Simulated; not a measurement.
# TiSe2 (P-3m1): settings compared, part 3 of 3

The steps go on from the part before.

## (5) Relaxation of cell and atoms, PBEsol

The COD entry that gives the cell may itself be a prediction, so a difference from it is no test against experiment.

Contents of input.yaml:

```yaml
crystal:
  lattice:
    - [3.536, 0.0, 0.0]
    - [-1.768, 3.0622658278, 0.0]
    - [0.0, 0.0, 6.004]
  atoms:
    - { symbol: Se, position: [0.6666666667, 0.3333333333, 0.7448] }
    - { symbol: Se, position: [0.3333333333, 0.6666666667, 0.2552] }
    - { symbol: Ti, position: [0.0, 0.0, 0.0] }
hamiltonian:
  xc: pbesol
  pseudopotentials: { kind: paw }
kpoints:
  mp_grid: { grid: [9, 9, 5] }
scf:
  occupations: { method: fermi_dirac, width: 0.05 }
output:
  forces: true
  stress: true
  eigenvalues: true
relax:
  f_tol: 0.01
  max_steps: 40
  cell: { stress_tol: 0.05 }
```

Potentials or basis: built-in PAW.

Launch:

```console
$ dft run input.yaml --threads 2 --pin off --max-ram 5632MiB --backend cpu --events-out ev --progress --plain --runs-dir out
```

Log:

```text
Warning: RAYON_NUM_THREADS=2 ignored (pool sized by the plan → 2); use --threads N
Engine: dft, aarch64-unknown-linux-gnu
Pseudopotentials: kind: paw
Pseudopotential: Se, paw, valence charge 16, recommended cutoff 420 eV (normal), Se.paw
Pseudopotential: Ti, paw, valence charge 12, recommended cutoff 420 eV (normal), Ti.paw
Functional definition: PBEsol
  exchange = pbesol_x
  correlation = pbesol_c
Crystal: 3 atoms, lattice volume = 65.012 Å³
Basis set: ecut = 420 eV, 1287 PW (Γ), exchange–correlation on 48×48×90 points (8 copies of the dense FFT grid, shifted against one another)
Bands: 27, of which v1, the nominal top of the filled ones, is band 22 counted from 1 (21 counted from 0)
Symmetry: 12 space group operations
Space group: P-3m1 (ITA 164), of the structure as read, at distance tolerance 4.0e-5 Å
k-points: 50 of 405
Non-local potential: Se, projectors of the file, l = 0: 2, l = 1: 2, l = 2: 3, l = 3: 1
Non-local potential: Ti, projectors of the file, l = 0: 3, l = 1: 2, l = 2: 3, l = 3: 1
PAW form: soft (Blöchl's): semilocal exchange-correlation on the pseudo side does not see the compensation charge
PAW frozen core: Se, regenerated for the run's functional, and the local potential with it (the file was generated under x = pbe(κ = 0.804, μ = 0.2195149727645171), c = pbe(β = 0.06672455060314922))
PAW frozen core: Ti, regenerated for the run's functional, and the local potential with it (the file was generated under x = pbe(κ = 0.804, μ = 0.2195149727645171), c = pbe(β = 0.06672455060314922))
PAW one-centre angular grid: Se, 590 points (default); XC on 64 Gauss nodes
PAW one-centre angular grid: Ti, 590 points (default); XC on 64 Gauss nodes
Initial density: superposition of atomic densities (neutral atoms: chi_scale 0, normalization atom), corrected by the library's trained network
Initial wavefunctions: pseudopotential atomic-orbital guess
Functional: x = pbesol(κ = 0.804, μ = 0.12345679012345678), c = pbesol(β = 0.046)
SCF iter   1: F=—  HF=-13325.733400 eV  |F-HF|=—  |Δ(HF+E_count)|=         —  Δρ=4.71e-3  dr2=1.82e-2  ethr=1.77e-3  ⟨swp⟩=5.7  Hψ=5019  notcnv=0
preconditioner: auto → LDOS  [metal: Δε(μ)=0.056 eV  Ē_g=7.216 eV  σ=0.050 eV  W_gap=0.27  n_scr=22 (ndim 8)  ℏωp=18.4 eV  f_vac=0.032  D(μ)=0.76/eV (n_scr^D=2)  β→1.0]
[... 80 lines left out ...]
SCF converged after 5 iterations
Free energy (F): -13325.750612 eV
Harris-Foulkes:  -13325.750612 eV  (|F-HF|=1.27e-11)
Internal energy: -13325.743660 eV  (E = F + TS)
E sigma→0 (E₀):  -13325.747136 eV
Entropy (-TS):   -0.006952 eV (-2.317 meV/atom)
Fermi energy:    10.192986 eV
--- Per-component energies (eV) ---
  E_band       = -897.981166
  E_kinetic    = 510.510987
  E_local      = -5605.731064  (includes V_loc(G=0)·N_el)
  E_nonlocal   = -1177.429679
  E_hartree    = 2713.738937
  E_xc         = -304.872960
  E_vxc        = -319.682645  (∫ρ·V_xc dr)
  E_paw        = -4757.136592  (= ΣΔE_a)
  E_vpaw       = 266.874605  (= ΣTr[D̂ρ^β])
  E_aug_tail   = -0.001077  (compensation charges beyond the density's cutoff)
  E_ewald      = -4706.978497
  E_core_change = 2.156285  (= ΣΔE_core)
  E_smearing   = -0.006952  (= −TS)
  E_closure    = 0.000000  (closes the sum)
  Σ components = -13325.750612   (vs F -13325.750612, Δ=0.00e0)
--- Forces (eV/Å), atoms counted from 1 ---
  atom   1  Se    -0.00000000     0.00000000    -0.00040733
  atom   2  Se     0.00000000    -0.00000000     0.00040733
  atom   3  Ti    -0.00000000     0.00000000     0.00000000
  max |Σ_I F_I| component: 9.25e-18 eV/Å
--- Stress (GPa, compression-positive) ---
        0.000244      -0.000000      -0.000000
       -0.000000       0.000244       0.000000
       -0.000000       0.000000      -0.017261
  P = ⅓ Tr σ = -0.0056 GPa (-0.056 kbar)
--- Band table (eV; the first three rows and the last of 50) ---
  k-point 0: bands = ["-46.9847", "-37.1528", "-37.1528", "-37.1527", "-37.1527", "-37.1450", "-37.1450", "-37.1444", "-37.1444", "-37.1413", "-37.1407", "-23.3359", "-23.3106", "-23.3106", "-3.9544", "-2.3992", "4.5847", "7.9889", "7.9889", "10.5005", "10.7527", "10.7527", "10.8133", "10.8717", "10.8717", "13.6693", "13.6693"]
  k-point 1: bands = ["-46.9847", "-37.1530", "-37.1530", "-37.1524", "-37.1524", "-37.1450", "-37.1450", "-37.1445", "-37.1445", "-37.1412", "-37.1407", "-23.3359", "-23.3106", "-23.3106", "-3.8463", "-2.5861", "4.9953", "8.0111", "8.0111", "9.3556", "10.7386", "10.7386", "10.7826", "10.7826", "11.3103", "13.8081", "13.8081"]
  k-point 2: bands = ["-46.9847", "-37.1532", "-37.1532", "-37.1522", "-37.1522", "-37.1449", "-37.1449", "-37.1445", "-37.1445", "-37.1411", "-37.1409", "-23.3360", "-23.3106", "-23.3106", "-3.5635", "-2.9881", "6.0211", "7.8318", "8.0487", "8.0487", "10.6264", "10.6264", "10.7379", "10.7379", "11.4981", "14.0281", "14.0281"]
  k-point 49: bands = ["-46.9742", "-37.1527", "-37.1520", "-37.1520", "-37.1507", "-37.1448", "-37.1448", "-37.1447", "-37.1443", "-37.1397", "-37.1397", "-23.3868", "-23.3868", "-23.3070", "-2.0089", "-2.0089", "5.7926", "5.7926", "6.2361", "7.0315", "8.0684", "8.0684", "11.4813", "11.5657", "11.5657", "13.7681", "13.7681"]
--- Relaxed structure (6 steps of the walk, 5 accepted, 1 SCFs on fresh bases) ---
  F+E_penalty+E_count = -13325.75061177 eV   max|allowed force component| = 4.073e-4 eV/Å   (the final SCF, on the basis selected at the relaxed cell)
  cell:  # Å, volume = 62.0822 Å³
    - [3.476915283656399, 9.936014404026625e-33, -1.3168446756938794e-17]
    - [-1.7384576418281994, 3.011096962452819, 3.2921116892346866e-18]
    - [-2.235954590736008e-17, -6.454644924286098e-18, 5.929908890700798]
  atoms:
    - { symbol: Se, position: [0.6666666666666666, 0.3333333333333333, 0.7396643494587373] }
    - { symbol: Se, position: [0.3333333333333333, 0.6666666666666666, 0.2603356505412627] }
    - { symbol: Ti, position: [6.647212555302584e-35, -1.3812288459218218e-35, 7.70474561837356e-19] }
```

It took 31 s on 2 threads of Arm Neoverse N1, shared host; peak memory 0.4 GiB.

Results:

* Free energy: -13325.7506 eV
* Relaxed volume: 20.69 Å³/atom
* Relaxed cell: a = 3.477 Å, b = 3.477 Å, c = 5.930 Å, α = 90.00°, β = 90.00°, γ = 120.00°
* Space group after relaxing (to 0.05 Å): P-3m1 (No. 164)
* Energy gained by relaxing: 6.6 meV/atom
* Ionic steps: 6
* Pressure after relaxing: 0.0 GPa
* Band gap on the k mesh: none (metal or under the smearing width)

The path:
| step | energy change (eV) | largest force (eV/Å) | volume (Å³) |
| --- | --- | --- | --- |
| 1 | 0.0000 | 0.0958 | 65.01 |
| 2 | -0.0048 | 0.1813 | 60.08 |
| 3 | -0.0199 | 0.0028 | 62.40 |
| 4 | -0.0202 | 0.0080 | 62.16 |
| 5 | -0.0202 | 0.0004 | 62.08 |
| 6 | -0.0199 | 0.0004 | 62.08 |

Final structure:
```
CELL_PARAMETERS angstrom
3.47692 0.00000 0.00000
-1.73846 3.01110 0.00000
0.00000 0.00000 5.92991
ATOMIC_POSITIONS crystal
Se 0.66667 0.33333 0.73966
Se 0.33333 0.66667 0.26034
Ti 0.00000 0.00000 0.00000
```

Caveat: the plane-wave basis is chosen anew once the cell has moved, so the energies of steps on either side of that aren't comparable; this functional lacks dispersion, which binds the layers, so the pressure and a relaxed spacing across them are unreliable; the PAW data sets come from PBE, with cores solved anew for the run's functional, which leaves a small shift of forces and pressure.

## (6) Summary

| task | level | cell | gap on the mesh (eV) | pressure (GPa) |
| --- | --- | --- | --- | --- |
| relaxation of the atoms | PBE | atoms relaxed from: strained by -2 % | none | 1.7 |
| relaxation of the atoms | PBE | atoms relaxed from: strained by -1 % | none | 1.4 |
| relaxation of the atoms | PBE | atoms relaxed | none | 1.1 |
| relaxation of cell and atoms | PBEsol | relaxed | none | 0.0 |

Alike in all rows: potentials or basis built-in PAW; no spin polarisation; k mesh 9 × 9 × 5; cutoff (eV) 420; smearing fermi-dirac 0.05 eV.

Caveats: this functional lacks dispersion, which binds the layers, so the pressure and a relaxed spacing across them are unreliable; the thresholds are loose for stress (some runs); the plane-wave basis is chosen anew once the cell has moved, so the energies of steps on either side of that aren't comparable (some runs); the PAW data sets come from PBE, with cores solved anew for the run's functional, which leaves a small shift of forces and pressure (some runs).

Total energies depend on the potentials used, so only differences within one code and one set of settings carry meaning.
